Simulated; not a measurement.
The system is ZrBrN.

```xyz
6
Lattice="3.6197 0.0000 0.0000 0.0000 4.1193 0.0000 0.0000 0.0000 9.0224" Properties=species:S:1:pos:R:3 pbc="T T T"
Zr    1.8099    0.0000    8.1381
Zr    0.0000    2.0596    0.8842
Br    1.8099    2.0596    2.9761
Br    0.0000    0.0000    6.0463
N     1.8099    2.0596    8.7471
N     0.0000    0.0000    0.2753
```

The cell is a database's computed one.

Base run:

| Property | Result |
| --- | --- |
| Program | unnamed code |
| Functional | PBE0 |
| Potentials or basis | built-in PAW |
| Cutoff | 420 eV |
| Density cutoff | 1680 eV |
| k mesh | 6 × 4 × 2 |
| Occupations | fixed |
| Spin | no spin polarisation |

Its results: band gap on the k mesh 3.58 eV, direct; largest force 0.250 eV/Å.

The run is repeated on the same cell with these changes: functional from PBE0 to HSE06; level from pbe0 to hse06. What comes out?

Band gap on the k mesh 2.87 eV, direct; largest force 0.258 eV/Å.

Caveats: the PAW data sets come from PBE, with cores solved anew for the run's functional, which leaves a small shift of forces and pressure.

Not every run made on this cell is shown here.

Wall times with 6 atoms in the input: PBE0 band structure, 37 s; HSE06 band structure, 40 s. They ran on one NVIDIA H100 GPU, with 2 threads of AMD EPYC 7R13 (Zen 3). The times give a sense of scale, and aren't a controlled comparison. The hosts were shared, and the program was a development build.
